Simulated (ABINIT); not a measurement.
# CdSe (F-43m) in ABINIT: settings compared, part 3 of 3

ABINIT 10.8.3 (patched build). Earlier steps stand in the parts before.

### Step 5. Equation of state, LDA-PZ

Contents of run.abi:

```
ndtset 7
getwfk -1
scalecart1 3*0.9795861087
scalecart2 3*0.9864848297
scalecart3 3*0.9932883884
scalecart4 3*1.0000000000
scalecart5 3*1.0066227096
scalecart6 3*1.0131594038
scalecart7 3*1.0196128224

pp_dirpath "./"
pseudos "Cd.LDA_PW-JTH.xml, Se.LDA_PW-JTH.xml"

acell 4.3420191692 4.3420191692 4.3420191692 Angstrom
rprim
     0.0000000000     0.7071067812     0.7071067812
     0.7071067812     0.0000000000     0.7071067812
     0.7071067812     0.7071067812     0.0000000000
ntypat 2
znucl 48 34
natom 2
typat 1 2
xred
     0.0000000000     0.0000000000     0.0000000000
     0.2500000000     0.2500000000     0.2500000000

ecut 17.0
pawecutdg 34.0

kptopt 1
ngkpt 8 8 8
nshiftk 1
shiftk 0.0 0.0 0.0

ixc 2

nband 13
occopt 3
tsmear 0.00183747

nstep 100
tolvrs 1.0e-9

iomode 3
prtwf 1
prtden 0
prteig 0
prtebands 0
enunit 2
```

Potentials or basis: JTH PAW LDA v2.0.

The run is started by

```sh
$ abinit run.abi > log 2>&1
```

run.abo:

```text
.Version 10.8.3 of ABINIT
 DATASET    1 : space group F-4 3 m (#216); Bravais cF (face-center cubic)
================================================================================
 Values of the parameters that define the memory need for DATASET  1.
     intxc =       0    ionmov =       0      iscf =      17    lmnmax =      18
     lnmax =       6     mgfft =      30  mpssoang =       3    mqgrid =    3001
     natom =       2  nloc_mem =       2    nspden =       1   nspinor =       1
    nsppol =       1      nsym =      24    n1xccc =       1    ntypat =       2
    occopt =       3   xclevel =       1
       mpw =        1249          nfft =       27000          nkpt =          29
 PAW method is used; the additional fine FFT grid is defined by:
   mgfftf=        45    nfftf =     91125
================================================================================
================================================================================
[... 71 lines left out ...]
 DATASET    7 : space group F-4 3 m (#216); Bravais cF (face-center cubic)
================================================================================
 Values of the parameters that define the memory need for DATASET  7.
     intxc =       0    ionmov =       0      iscf =      17    lmnmax =      18
     lnmax =       6     mgfft =      32  mpssoang =       3    mqgrid =    3001
     natom =       2  nloc_mem =       2    nspden =       1   nspinor =       1
    nsppol =       1      nsym =      24    n1xccc =       1    ntypat =       2
    occopt =       3   xclevel =       1
       mpw =        1399          nfft =       32768          nkpt =          29
 PAW method is used; the additional fine FFT grid is defined by:
   mgfftf=        45    nfftf =     91125
================================================================================
================================================================================

--------------------------------------------------------------------------------
------------- Echo of variables that govern the present computation ------------
--------------------------------------------------------------------------------
 -outvars: echo values of preprocessed input variables --------
            acell      8.2052270632E+00  8.2052270632E+00  8.2052270632E+00 Bohr
              amu      1.12411000E+02  7.89600000E+01
             ecut      1.70000000E+01 Hartree
           enunit           2
           getwfk          -1
              ixc           2
[... 1170 lines left out ...]
- [  0.0000000,   5.8783222,   5.8783222, ]
- [  5.8783222,   0.0000000,   5.8783222, ]
- [  5.8783222,   5.8783222,   0.0000000, ]
lattice_lengths: [   8.31320,    8.31320,    8.31320, ]
lattice_angles: [ 60.000,  60.000,  60.000, ] # degrees, (23, 13, 12)
lattice_volume:   4.0624699E+02
convergence: {deltae: -6.250E-09, res2:  1.389E-07, residm:  6.406E-07, diffor: null, }
etotal    :  -5.73872370E+01
entropy   :   0.00000000E+00
fermie    :   3.14184356E-02
cartesian_stress_tensor: # hartree/bohr^3
- [  1.71346283E-04,   0.00000000E+00,   0.00000000E+00, ]
[... 299 lines left out ...]
-Cartesian components of stress tensor (GPa)         [Pressure= -5.6411E+00 GPa]
- sigma(1 1)=  5.64105223E+00  sigma(3 2)=  0.00000000E+00
- sigma(2 2)=  5.64105223E+00  sigma(3 1)=  0.00000000E+00
- sigma(3 3)=  5.64105223E+00  sigma(2 1)=  0.00000000E+00

== END DATASET(S) ==============================================================
================================================================================

 -outvars: echo values of variables after computation  --------
            acell      8.2052270632E+00  8.2052270632E+00  8.2052270632E+00 Bohr
           etotal1    -5.7390760029E+01
           etotal2    -5.7390569300E+01
           etotal3    -5.7390094341E+01
           etotal4    -5.7389359925E+01
           etotal5    -5.7388397544E+01
           etotal6    -5.7387237050E+01
           etotal7    -5.7385908559E+01
            fcart1    -9.2531787268E-32 -9.2531787268E-32  2.7759536180E-31
                       9.2531787268E-32  9.2531787268E-32 -2.7759536180E-31
            fcart2     9.1884690663E-32 -9.1884690663E-32  9.1884690663E-32
                      -9.1884690663E-32  9.1884690663E-32 -9.1884690663E-32
            fcart3    -9.1255323710E-32 -4.5627661855E-31  2.7376597113E-31
                       9.1255323710E-32  4.5627661855E-31 -2.7376597113E-31
            fcart4    -0.0000000000E+00 -0.0000000000E+00 -0.0000000000E+00
                      -0.0000000000E+00 -0.0000000000E+00 -0.0000000000E+00
            fcart5    -0.0000000000E+00 -0.0000000000E+00 -0.0000000000E+00
                      -0.0000000000E+00 -0.0000000000E+00 -0.0000000000E+00
[... 38 lines left out ...]
                       0.0000000000E+00  0.0000000000E+00  0.0000000000E+00
           xangst1     0.0000000000E+00  0.0000000000E+00  0.0000000000E+00
                       1.5037975081E+00  1.5037975081E+00  1.5037975081E+00
           xangst2     0.0000000000E+00  0.0000000000E+00  0.0000000000E+00
                       1.5143879803E+00  1.5143879803E+00  1.5143879803E+00
           xangst3     0.0000000000E+00  0.0000000000E+00  0.0000000000E+00
                       1.5248323654E+00  1.5248323654E+00  1.5248323654E+00
           xangst4     0.0000000000E+00  0.0000000000E+00  0.0000000000E+00
                       1.5351355993E+00  1.5351355993E+00  1.5351355993E+00
           xangst5     0.0000000000E+00  0.0000000000E+00  0.0000000000E+00
                       1.5453023566E+00  1.5453023566E+00  1.5453023566E+00
           xangst6     0.0000000000E+00  0.0000000000E+00  0.0000000000E+00
                       1.5553370686E+00  1.5553370686E+00  1.5553370686E+00
           xangst7     0.0000000000E+00  0.0000000000E+00  0.0000000000E+00
                       1.5652439412E+00  1.5652439412E+00  1.5652439412E+00
             xred      0.0000000000E+00  0.0000000000E+00  0.0000000000E+00
                       2.5000000000E-01  2.5000000000E-01  2.5000000000E-01
 Calculation completed.
```

Hardware: 1 thread of Arm Neoverse V2, shared host.

What came out:

```yaml
Equilibrium_volume: outside the volumes run
```

Energy against volume, from the lowest point:
```csv
volume (Å³/atom),energy (meV/atom)
27.206,0.00
27.784,2.59
28.363,9.06
28.942,19.05
29.521,32.14
30.100,47.93
30.679,66.01
```

Caveat: the cutoff is too short for stress, so the log's stress isn't used.

### Step 6. Equation of state, PBE+D3

Contents of run.abi:

```
# Datasets: one volume each
ndtset 7
getwfk -1
scalecart1 3*0.9795861087
scalecart2 3*0.9864848297
scalecart3 3*0.9932883884
scalecart4 3*1.0000000000
scalecart5 3*1.0066227096
scalecart6 3*1.0131594038
scalecart7 3*1.0196128224

# Pseudopotentials
pp_dirpath "./"
pseudos "Cd.GGA_PBE-JTH.xml, Se.GGA_PBE-JTH.xml"

# Structure
acell 3*1.0
rprim
     0.0000000000     5.8019716937     5.8019716937
     5.8019716937     0.0000000000     5.8019716937
     5.8019716937     5.8019716937     0.0000000000
ntypat 2
znucl 48 34
natom 2
typat 1 2
xred
     0.0000000000     0.0000000000     0.0000000000
     0.2500000000     0.2500000000     0.2500000000

# Plane-wave basis
ecut 462.593566 eV
pawecutdg 34.0

# k points
kptopt 1
ngkpt 8 8 8
nshiftk 1
shiftk 0.0 0.0 0.0

# Exchange and correlation
ixc 11
vdw_xc 6

# Bands and occupations
nband 13
occopt 3
tsmear 0.05 eV

# SCF cycle
nstep 100
tolvrs 1.0e-9

# Output
iomode 3
prtwf 1
prtden 0
prteig 0
prtebands 0
```

Potentials or basis: JTH PAW PBE v2.0.

The run is started by

```sh
$ abinit run.abi > log 2>&1
```

Hardware: 1 thread of Arm Neoverse V2, shared host.

Results (log left out):

```yaml
Equilibrium_volume: 28.54 Å³/atom
Bulk_modulus: 50 GPa
Pressure_derivative_of_the_bulk_modulus: "5.5 (rough: it moves with the points fitted)"
```

Energy against volume, from the lowest point:
| volume (Å³/atom) | energy (meV/atom) |
| --- | --- |
| 27.206 | 10.66 |
| 27.784 | 3.20 |
| 28.363 | 0.00 |
| 28.942 | 0.74 |
| 29.521 | 4.83 |
| 30.100 | 11.88 |
| 30.679 | 21.48 |

Caveat: the cutoff is too short for stress, so the log's stress isn't used; pressures at fixed basis lie under the slope of the energies.

### Step 7. The runs side by side

```tsv
task	level	potentials or basis	V0 of scaled cells (Å³/atom)	B0 (GPa)
band structure	OLYP	JTH PAW PBE v2.0	-	-
equation of state	revPBE+D3	JTH PAW PBE v2.0	28.19	51
equation of state	LDA	JTH PAW LDA v2.0	-	-
equation of state	LDA-PZ	JTH PAW LDA v2.0	-	-
equation of state	PBE+D3	JTH PAW PBE v2.0	28.54	50
```

Alike in all rows: no spin polarisation; cell as given; k mesh 8 × 8 × 8; cutoff (eV) 463; smearing fermi-dirac 0.05 eV.

Caveats: pressures at fixed basis lie under the slope of the energies (some runs); the PAW data sets were made with another functional, which shifts forces and pressure a little (some runs); the minimum lies near or beyond the end of the volumes run (some runs).

Absolute energies hang on the potentials; compare differences alone.
